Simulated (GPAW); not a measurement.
# BaO2 (I4/mmm) in GPAW: further runs

The runs below take BaO2 through band structure, with RPBE, PBE, LDA.

Program: GPAW 26.7.0. These are calculated values, not measurements. Logs are shortened: lines on timing, memory, paths and dates and some standing lists are left out, and cuts for length are marked. The log counts tension as positive stress, the text compression.

## Step 1: The structure

Symmetry: I4/mmm, No. 139, tetragonal system. The conventional cell has a = 3.802 Å, b = 3.802 Å, c = 6.779 Å, α = 90.00°, β = 90.00°, γ = 90.00°. Around Ba (site symmetry 4/mmm) lie 10 O at 2.65 to 2.79 Å. O (site symmetry 4mm) is surrounded by 1 O at 1.48 Å.

## Step 2: Band structure, RPBE

Input file run.py:

```python
from ase.dft.bandgap import bandgap
from ase.io import read, write
from ase.units import GPa
from gpaw import GPAW, PW

atoms = read('BaO2.xyz')

calc = GPAW(mode=PW(800),
            xc='RPBE',
            kpts={'size': (10, 10, 10), 'gamma': True},
            occupations={'name': 'fermi-dirac', 'width': 0.05},
            nbands=21,
            convergence={'density': 1e-05, 'energy': 1e-05},
            maxiter=150,
            txt='gpaw.txt')
atoms.calc = calc
energy = atoms.get_potential_energy()
forces = atoms.get_forces()
stress = atoms.get_stress()
calc.write('gs.gpw')
write('result.traj', atoms)
print(f'Energy: {energy:.6f} eV')
print('Forces (eV/A):')
print(forces.round(4))
print('Stress (GPa):', (stress / GPa).round(3))
print('Fermi level:', round(calc.get_fermi_level(), 4), 'eV')
print(f'Gap: {bandgap(calc)[0]:.4f} eV, direct: {bandgap(calc, direct=True)[0]:.4f} eV')

path = atoms.cell.bandpath('GXYSGZS1NPY1Z,XP', npoints=60, eps=1e-4)
bs_calc = calc.fixed_density(kpts=path, symmetry='off', nbands=33,
                             convergence={'bands': 'CBM+6.0', 'eigenstates': 1e-6}, txt='bands.txt')
bs = bs_calc.band_structure()
bs.write('bs.json')
print(f'Gap on the path: {bandgap(bs_calc)[0]:.4f} eV')
```

Input file BaO2.xyz:

```xyz
3
Lattice="-1.9008000000 1.9008000000 3.3893000000 1.9008000000 -1.9008000000 3.3893000000 1.9008000000 1.9008000000 -3.3893000000" Properties=species:S:1:pos:R:3 pbc="T T T"
Ba     0.0000000000      0.0000000000      0.0000000000
O      0.0000000000      0.0000000000      4.1302009800
O      0.0000000000      0.0000000000      2.6483990200
```

Potentials or basis: the program's PAW data sets (release 1.2.1) made for this functional, pw.

Command:

```bash
OMP_NUM_THREADS=1 python run.py
```

gpaw.txt:

```text
__  _  _
 | _ |_)|_||  |
 |__||  | ||/\| - 26.7.0

Input parameters:
  mode=PW(ecut=800.0),
  convergence={'density': 1e-05, 'energy': 1e-05},
  kpts=MonkhorstPack(size=(10, 10, 10), gamma=True),
  maxiter=150,
  nbands=21,
  occupations=Occupations(name='fermi-dirac', width=0.05),
  xc=XC(name='RPBE')

Diagonalizing LCAO Hamiltonian
Converting LCAO to pw mode

       O

       O

       Ba

Atoms  # Å, Bohr magnetons
|   | symbol |        x |        y |        z |    initial magnetic moments |
|---|--------|----------|----------|----------|-----------------------------|
| 0 |     Ba | 0.000000 | 0.000000 | 0.000000 | ( 0.0000,  0.0000,  0.0000) |
| 1 |      O | 0.000000 | 0.000000 | 4.130201 | ( 0.0000,  0.0000,  0.0000) |
| 2 |      O | 0.000000 | 0.000000 | 2.648399 | ( 0.0000,  0.0000,  0.0000) |

Unit cell  # Å
| periodic |         x |         y |         z |  lengths |     angles |
|----------|-----------|-----------|-----------|----------|------------|
|      yes | -1.900800 |  1.900800 |  3.389300 | 4.325903 | 127.868841 |
|      yes |  1.900800 | -1.900800 |  3.389300 | 4.325903 | 127.868841 |
|      yes |  1.900800 |  1.900800 | -3.389300 | 4.325903 |  76.837597 |

Number of symmetries: 16
Symmetry operations  # r_c * U_cc + t_c -> r_c
|    | kind |            matrix            |
|----|------|------------------------------|
|  0 |  σ   |  1, 1, 1,  0, 0,-1,  0,-1, 0 |
|  1 |  C4  |  1, 1, 1,  0, 0,-1, -1, 0, 0 |
|  2 |  E   |  1, 0, 0,  0, 1, 0,  0, 0, 1 |
|  3 |  σ   |  1, 0, 0,  0, 1, 0, -1,-1,-1 |
|  4 |  σ   |  0, 1, 0,  1, 0, 0,  0, 0, 1 |
|  5 |  C2  |  0, 1, 0,  1, 0, 0, -1,-1,-1 |
|  6 |  C2  |  0, 0, 1, -1,-1,-1,  1, 0, 0 |
|  7 |  S4  |  0, 0, 1, -1,-1,-1,  0, 1, 0 |
|  8 |  C4  |  0, 0,-1,  1, 1, 1,  0,-1, 0 |
|  9 |  σ   |  0, 0,-1,  1, 1, 1, -1, 0, 0 |
| 10 |  σ   |  0,-1, 0, -1, 0, 0,  1, 1, 1 |
| 11 |  C2  |  0,-1, 0, -1, 0, 0,  0, 0,-1 |
| 12 |  C2  | -1, 0, 0,  0,-1, 0,  1, 1, 1 |
| 13 |  i   | -1, 0, 0,  0,-1, 0,  0, 0,-1 |
| 14 |  S4  | -1,-1,-1,  0, 0, 1,  1, 0, 0 |
| 15 |  C2  | -1,-1,-1,  0, 0, 1,  0, 1, 0 |

BZ-sampling:
  Number of BZ points: 1000
  Number of IBZ points: 102

  Monkhorst-Pack size: [10, 10, 10]
  Monkhorst-Pack shift: [0.05, 0.05, 0.05]

K-points  # in reciprocal-cell coordinates
|     |                                coordinates |     weight |
|-----|--------------------------------------------|------------|
|   0 | (  0.00000000,   0.00000000,   0.00000000) | 0.00100000 |
|   1 | (  0.10000000,  -0.10000000,   0.00000000) | 0.00400000 |
|   2 | (  0.10000000,  -0.10000000,   0.10000000) | 0.00400000 |
|   3 | (  0.10000000,   0.00000000,   0.00000000) | 0.00800000 |
|   4 | (  0.10000000,   0.10000000,  -0.10000000) | 0.00200000 |
|   5 | (  0.20000000,  -0.20000000,   0.00000000) | 0.00400000 |
|   6 | (  0.20000000,  -0.20000000,   0.10000000) | 0.00800000 |
|   7 | (  0.20000000,  -0.20000000,   0.20000000) | 0.00400000 |
|   8 | (  0.20000000,  -0.10000000,   0.00000000) | 0.01600000 |
|   9 | (  0.20000000,  -0.10000000,   0.10000000) | 0.00800000 |
| ... |                                            |            |
| 101 | (  0.50000000,   0.50000000,   0.50000000) | 0.00100000 |

Plane wave coefficients: 2560
Cutoff: 800.0 eV

Spin-components: 1 (collinear spins)
Bands:           21
Projectors:      16
Spin-degeneracy: 2
Datatype:        complex128

Parallelization:
  kpt:    1
  domain: 1
  band:   1

Density:
  Valence electrons: 22.0
  Components: 1
  Grid points: [30 30 30]
  Charge: 0.0  # |e|

Potential:
  Grid points: [30 30 30]

species:
  Ba:
    name:    Barium
    Z:       56.0
    valence: 10
    core:    46
    charge:  0.0  # [|e|]
    compensation charges:
      type: gauss
      rc: 0.37  # [Å]
      lmax: 2
    cutoffs:
      filter: 2.06  # [Å]
      core: 2.33  # [Å]
    projectors
    | kind |    occ | energy [eV] | rcut [Å] |
    |------|--------|-------------|----------|
    |   5s |  2.000 |     -33.663 |    1.164 |
    |   6s |  2.000 |      -3.183 |    1.164 |
    |   5p |  6.000 |     -18.775 |    1.164 |
    |    p |        |       0.000 |    1.164 |
    |    d |        |       0.000 |    1.164 |
    |    d |        |      27.211 |    1.164 |

    Using partial waves for Ba as LCAO basis

  O:
    name:    Oxygen
    Z:       8.0
    valence: 6
    core:    2
    charge:  0.0  # [|e|]
    compensation charges:
      type: gauss
      rc: 0.21  # [Å]
      lmax: 2
    cutoffs:
      filter: 1.17  # [Å]
      core: 0.83  # [Å]
    projectors
    | kind |    occ | energy [eV] | rcut [Å] |
    |------|--------|-------------|----------|
    |   2s |  2.000 |     -24.041 |    0.688 |
    |   2p |  4.000 |      -8.984 |    0.598 |
    |    s |        |       3.170 |    0.688 |
    |    p |        |      18.228 |    0.598 |
    |    d |        |       0.000 |    0.619 |

    Using partial waves for O as LCAO basis

Reference energy: -225373.688652  # eV

eigensolver:
  PPCG
  Converge bands: occupied
  niter=2

density mixing:
  MSR1-Mixer
  Pratt-step length: 0.05
  Maximum mixing coefficient: 0.75
  Old densities: 10
  SVD Regularization: 0.005
  Good broyden scale: 1.0
  Trust region scale: 1.0
  Backstep threshold: 4.0
  History deletion threshold: 6.0
  Fourier metric: weight=20.0, sigma=0.015

occupation numbers:
  Fermi-Dirac:
    width: 0.0500  # eV

poisson solver:
  ecut: 6400.0  # eV

xc functional:
  name: RPBE with 2 nearest neighbor stencil

convergence criteria:
- Maximum integral of absolute [dens]ity change: 1e-05 electrons / valence electron
- Maximum [total energy] change in last 3 cyles: 1e-05 eV / valence electron
- Maximum integral of absolute [eigenst]ate change: 4e-08 eV^2 / valence electron
maximum number of iterations: 150

SCF iterations
|iter     | |      energy | eigst |  dens |
|---------|-|-------------|-------|-------|
|iter:   1| |  -17.713601 | +0.49 |       |
|iter:   2| |  -17.511458 | -1.70 | -0.99 |
|iter:   3| |  -16.715722 | -1.57 | -1.04 |
|iter:   4| |  -16.704799 | -2.80 | -1.53 |
|iter:   5| |  -16.708850 | -3.41 | -2.00 |
|iter:   6| |  -16.709381 | -4.88 | -2.68 |
|iter:   7| |  -16.709534 | -5.33 | -3.17 |
|iter:   8| |  -16.709544c| -6.72 | -3.81 |
|iter:   9| |  -16.709545c| -7.54c| -4.42 |
|iter:  10| |  -16.709545c| -7.59c| -5.05c|

Converged in 10 steps
Energy contributions relative to reference atoms: (reference = -225373.688652)

Energy contributions:
  Kinetic:          25.462636
  Coulomb:         -22.201836
  Zero:              0.419372
  External:          0.000000
  Xc:              -20.389717
  Entropy:          -0.000000
  Spinorbit:         0.000000
  ----------------------------
  Free energy:     -16.709545
  Extrapolated:    -16.709545

dipole moment: (-22.206103, -22.206103, -1.415276)  # |e|*Ang

Fermi level: 8.451
Eigenvalues  # (at kpt = [0.000, 0.000, 0.000])
| band index |      eig [eV] | occ [0-2] |
|------------|---------------|-----------|
|          0 |       -18.888 |     2.000 |
|        ... |               |           |
|          3 |        -3.630 |     2.000 |
|          4 |        -3.621 |     2.000 |
|          5 |        -3.621 |     2.000 |
|          6 |         1.196 |     2.000 |
|          7 |         3.959 |     2.000 |
|          8 |         3.959 |     2.000 |
[... 8 lines left out ...]
|         17 |        15.361 |     0.000 |
|         18 |        17.047 |     0.000 |
|        ... |               |           |
|         20 |        27.405 |     0.000 |

Gap: 2.338 eV
Transition (v -> c):
  (s=0, k=101, n=10, [0.50, 0.50, 0.50]) -> (s=0, k=101, n=11, [0.50, 0.50, 0.50])
No difference between direct/indirect transitions

Forces  # eV/Ang
|        x |        y |        z |
|----------|----------|----------|
|  0.00000 |  0.00000 |  0.00000 |  # Ba   0
|  0.00000 | -0.00000 |  0.26041 |  # O    1
| -0.00000 |  0.00000 | -0.26041 |  # O    2

Stress tensor  # eV/Ang^3
|         x |         y |         z |
|-----------|-----------|-----------|
| -0.041939 |  0.000000 | -0.000000 |
|  0.000000 | -0.041939 |  0.000000 |
| -0.000000 |  0.000000 | -0.057514 |

# Writing to gs.gpw (mode='')
```

Wall time 5.5 min (1 thread of Arm Neoverse N1, shared host); peak memory 0.45 GiB.

Results:

```
Free energy             : -16.7095 eV
Pressure                : 7.6 GPa
Largest force           : 0.260 eV/Å
Band gap on the k mesh  : 2.34 eV, direct
Band gap along the path : 2.34 eV, direct
```

Forces on the atoms (eV/Å):
```
Ba   0.000  0.000  0.000
O    0.000  0.000  0.260
O    0.000  0.000 -0.260
```

Levels at the corners of the path, in eV from the valence-band top:
```csv
point,band 8,band 9,band 10,band 11,band 12,band 13,band 14,band 15
Γ,-3.50,-3.50,-1.16,-1.16,3.47,4.91,5.30,7.31
X,-3.23,-3.15,-2.24,-0.24,5.02,6.46,6.63,7.98
Y,-4.02,-3.32,-1.52,-0.18,4.89,6.09,6.89,7.45
S,-4.39,-4.31,-0.27,-0.17,4.66,4.67,5.76,7.71
Γ,-3.50,-3.50,-1.16,-1.16,3.47,4.91,5.30,7.31
Z,-3.49,-3.49,0.00,0.00,2.34,4.53,6.12,8.01
S1,-4.39,-4.31,-0.27,-0.17,4.66,4.67,5.76,7.71
N,-4.70,-4.58,-0.45,-0.33,3.26,5.10,6.11,7.23
P,-3.27,-3.27,-1.17,-1.17,3.62,6.62,6.62,6.66
Y1,-4.02,-3.32,-1.52,-0.18,4.89,6.09,6.89,7.45
Z,-3.49,-3.49,0.00,0.00,2.34,4.53,6.12,8.01
X,-3.23,-3.15,-2.24,-0.24,5.02,6.46,6.63,7.98
P,-3.27,-3.27,-1.17,-1.17,3.62,6.62,6.62,6.66
```

Caveat: spin-orbit coupling is left out, which moves the levels of the heavy elements. Expect the measured gap to be larger: semilocal functionals such as RPBE lack the derivative discontinuity.

## Step 3: Band structure, PBE

run.py, as its differences from that of step 2:

```diff
@@ -2,9 +2,10 @@
 from ase.io import read, write
-from ase.units import GPa
+from ase.units import Bohr, GPa
 from gpaw import GPAW, PW
+from gpaw.elf import elf_from_dft_calculation
 
-atoms = read('BaO2.xyz')
+atoms = read('POSCAR')
 
 calc = GPAW(mode=PW(800),
-            xc='RPBE',
+            xc='PBE',
             kpts={'size': (10, 10, 10), 'gamma': True},
@@ -28,3 +29,8 @@
 
-path = atoms.cell.bandpath('GXYSGZS1NPY1Z,XP', npoints=60, eps=1e-4)
+# fields on the real-space grid
+write('density.cube', atoms, data=calc.get_pseudo_density() * Bohr**3)
+write('potential.cube', atoms, data=calc.get_electrostatic_potential())
+write('elf.cube', atoms, data=elf_from_dft_calculation(calc).data)
+
+path = atoms.cell.bandpath('GXYSGZS1NPY1Z,XP', npoints=80, eps=1e-4)
 bs_calc = calc.fixed_density(kpts=path, symmetry='off', nbands=33,
```

Input file POSCAR:

```
BaO2
1.0
   -1.9008000000      1.9008000000      3.3893000000
    1.9008000000     -1.9008000000      3.3893000000
    1.9008000000      1.9008000000     -3.3893000000
Ba O
1 2
Direct
    0.0000000000      0.0000000000      0.0000000000
    0.6093000000      0.6093000000      0.0000000000
    0.3907000000      0.3907000000      0.0000000000
```

Potentials or basis: GPAW PAW data sets (gpaw-data 1.2.1), pw.

Command:

```bash
OMP_NUM_THREADS=1 python run.py
```

gpaw.txt:

```text
__  _  _
 | _ |_)|_||  |
 |__||  | ||/\| - 26.7.0

Input parameters:
  mode=PW(ecut=800.0),
  convergence={'density': 1e-05, 'energy': 1e-05},
  kpts=MonkhorstPack(size=(10, 10, 10), gamma=True),
  maxiter=150,
  nbands=21,
  occupations=Occupations(name='fermi-dirac', width=0.05),
  xc=XC(name='PBE')

Diagonalizing LCAO Hamiltonian
Converting LCAO to pw mode

       O

       O

       Ba

Atoms  # Å, Bohr magnetons
|   | symbol |        x |         y |        z |    initial magnetic moments |
|---|--------|----------|-----------|----------|-----------------------------|
| 0 |     Ba | 0.000000 |  0.000000 | 0.000000 | ( 0.0000,  0.0000,  0.0000) |
| 1 |      O | 0.000000 | -0.000000 | 4.130201 | ( 0.0000,  0.0000,  0.0000) |
| 2 |      O | 0.000000 | -0.000000 | 2.648399 | ( 0.0000,  0.0000,  0.0000) |

Unit cell  # Å
| periodic |         x |         y |         z |  lengths |     angles |
|----------|-----------|-----------|-----------|----------|------------|
|      yes | -1.900800 |  1.900800 |  3.389300 | 4.325903 | 127.868841 |
|      yes |  1.900800 | -1.900800 |  3.389300 | 4.325903 | 127.868841 |
|      yes |  1.900800 |  1.900800 | -3.389300 | 4.325903 |  76.837597 |

Number of symmetries: 16
Symmetry operations  # r_c * U_cc + t_c -> r_c
|    | kind |            matrix            |
|----|------|------------------------------|
|  0 |  σ   |  1, 1, 1,  0, 0,-1,  0,-1, 0 |
|  1 |  C4  |  1, 1, 1,  0, 0,-1, -1, 0, 0 |
|  2 |  E   |  1, 0, 0,  0, 1, 0,  0, 0, 1 |
|  3 |  σ   |  1, 0, 0,  0, 1, 0, -1,-1,-1 |
|  4 |  σ   |  0, 1, 0,  1, 0, 0,  0, 0, 1 |
|  5 |  C2  |  0, 1, 0,  1, 0, 0, -1,-1,-1 |
|  6 |  C2  |  0, 0, 1, -1,-1,-1,  1, 0, 0 |
|  7 |  S4  |  0, 0, 1, -1,-1,-1,  0, 1, 0 |
[... 143 lines left out ...]
|iter:   1| |  -18.852566 | +0.51 |       |
|iter:   2| |  -18.648715 | -1.71 | -1.00 |
|iter:   3| |  -17.828039 | -1.60 | -1.04 |
|iter:   4| |  -17.803612 | -2.86 | -1.54 |
|iter:   5| |  -17.803798 | -3.53 | -2.02 |
|iter:   6| |  -17.803939 | -4.99 | -2.74 |
|iter:   7| |  -17.803997c| -5.72 | -3.23 |
|iter:   8| |  -17.803999c| -7.34 | -3.90 |
|iter:   9| |  -17.803999c| -8.22c| -4.51 |
|iter:  10| |  -17.803999c| -8.19c| -5.26c|

Converged in 10 steps
Energy contributions relative to reference atoms: (reference = -225359.547113)

Energy contributions:
  Kinetic:          22.886726
  Coulomb:         -20.086615
  Zero:              0.418545
  External:          0.000000
  Xc:              -21.022656
  Entropy:          -0.000000
  Spinorbit:         0.000000
  ----------------------------
  Free energy:     -17.803999
  Extrapolated:    -17.803999

dipole moment: (-11.494299, -11.494299, -20.495384)  # |e|*Ang

Fermi level: 8.319
Eigenvalues  # (at kpt = [0.000, 0.000, 0.000])
| band index |      eig [eV] | occ [0-2] |
|------------|---------------|-----------|
|          0 |       -18.986 |     2.000 |
|        ... |               |           |
|          3 |        -3.714 |     2.000 |
|          4 |        -3.706 |     2.000 |
|          5 |        -3.706 |     2.000 |
|          6 |         0.990 |     2.000 |
|          7 |         3.792 |     2.000 |
|          8 |         3.792 |     2.000 |
[... 8 lines left out ...]
|         17 |        15.175 |     0.000 |
|         18 |        16.634 |     0.000 |
|        ... |               |           |
|         20 |        27.123 |     0.000 |

Gap: 2.189 eV
Transition (v -> c):
  (s=0, k=101, n=10, [0.50, 0.50, 0.50]) -> (s=0, k=101, n=11, [0.50, 0.50, 0.50])
No difference between direct/indirect transitions

Forces  # eV/Ang
|        x |        y |        z |
|----------|----------|----------|
|  0.00000 |  0.00000 |  0.00000 |  # Ba   0
|  0.00000 | -0.00000 |  0.10279 |  # O    1
| -0.00000 |  0.00000 | -0.10279 |  # O    2

Stress tensor  # eV/Ang^3
|         x |         y |         z |
|-----------|-----------|-----------|
| -0.023033 |  0.000000 | -0.000000 |
|  0.000000 | -0.023033 |  0.000000 |
| -0.000000 |  0.000000 | -0.031606 |

# Writing to gs.gpw (mode='')
```

stdout:

```text
Energy: -17.803999 eV
Forces (eV/A):
[[ 0.      0.      0.    ]
 [ 0.     -0.      0.1028]
 [-0.      0.     -0.1028]]
Stress (GPa): [-3.69  -3.69  -5.064  0.    -0.     0.   ]
Fermi level: 8.3194 eV
Gap: 2.1891 eV, direct: 2.1891 eV
Gap on the path: 2.1891 eV
```

bands.txt:

```text
Diagonalizing LCAO Hamiltonian
Converting LCAO to pw mode
convergence criteria:
- Maximum integral of absolute [eigenst]ate change: 1e-06 eV^2 / valence electron
maximum number of iterations: 150

SCF iterations
|iter     | |      energy | eigst |  dens |
|---------|-|-------------|-------|-------|
|iter:   1| |             | +1.05 |       |
[... 85 lines left out ...]
         [ 0.5       ,  0.5       , -0.46572616],
         [ 0.5       ,  0.5       , -0.5       ],
         [ 0.        ,  0.        ,  0.5       ],
         [ 0.05      ,  0.05      ,  0.45      ],
         [ 0.1       ,  0.1       ,  0.4       ],
         [ 0.15      ,  0.15      ,  0.35      ],
         [ 0.2       ,  0.2       ,  0.3       ],
         [ 0.25      ,  0.25      ,  0.25      ]])),
  maxiter=150,
  nbands=33,
  occupations=Occupations(name='fermi-dirac', width=0.05),
  symmetry=Symmetry(point_group=False, time_reversal=False),
  xc=XC(name='PBE')
```

It took 3.5 min on 1 thread of Arm Neoverse V1, shared host; peak memory 0.48 GiB.

Results:

| Property | Result |
| --- | --- |
| Free energy | -17.8040 eV |
| Pressure | 4.1 GPa |
| Largest force | 0.103 eV/Å |
| Band gap on the k mesh | 2.19 eV, direct |
| Band gap along the path | 2.19 eV, direct |

Forces on the atoms (eV/Å):
```
Ba   0.000  0.000  0.000
O    0.000  0.000  0.103
O    0.000  0.000 -0.103
```

Levels at the corners of the path, in eV from the valence-band top:
| point | band 8 | band 9 | band 10 | band 11 | band 12 | band 13 | band 14 | band 15 |
| --- | --- | --- | --- | --- | --- | --- | --- | --- |
| Γ | -3.50 | -3.50 | -1.18 | -1.18 | 3.35 | 4.71 | 5.23 | 7.30 |
| X | -3.21 | -3.14 | -2.29 | -0.24 | 4.94 | 6.39 | 6.61 | 7.97 |
| Y | -4.02 | -3.31 | -1.56 | -0.18 | 4.81 | 6.02 | 6.79 | 7.43 |
| S | -4.42 | -4.31 | -0.28 | -0.18 | 4.54 | 4.59 | 5.69 | 7.71 |
| Γ | -3.50 | -3.50 | -1.18 | -1.18 | 3.35 | 4.71 | 5.23 | 7.30 |
| Z | -3.49 | -3.49 | 0.00 | 0.00 | 2.19 | 4.44 | 6.00 | 8.02 |
| S1 | -4.42 | -4.31 | -0.28 | -0.18 | 4.54 | 4.59 | 5.69 | 7.71 |
| N | -4.74 | -4.60 | -0.46 | -0.34 | 3.17 | 5.01 | 6.04 | 7.21 |
| P | -3.26 | -3.26 | -1.19 | -1.19 | 3.55 | 6.54 | 6.54 | 6.63 |
| Y1 | -4.02 | -3.31 | -1.56 | -0.18 | 4.81 | 6.02 | 6.79 | 7.43 |
| Z | -3.49 | -3.49 | 0.00 | 0.00 | 2.19 | 4.44 | 6.00 | 8.02 |
| X | -3.21 | -3.14 | -2.29 | -0.24 | 4.94 | 6.39 | 6.61 | 7.97 |
| P | -3.26 | -3.26 | -1.19 | -1.19 | 3.55 | 6.54 | 6.54 | 6.63 |

Caveat: spin-orbit coupling is left out, which moves the levels of the heavy elements.

(Continued in part 2 of 2.)
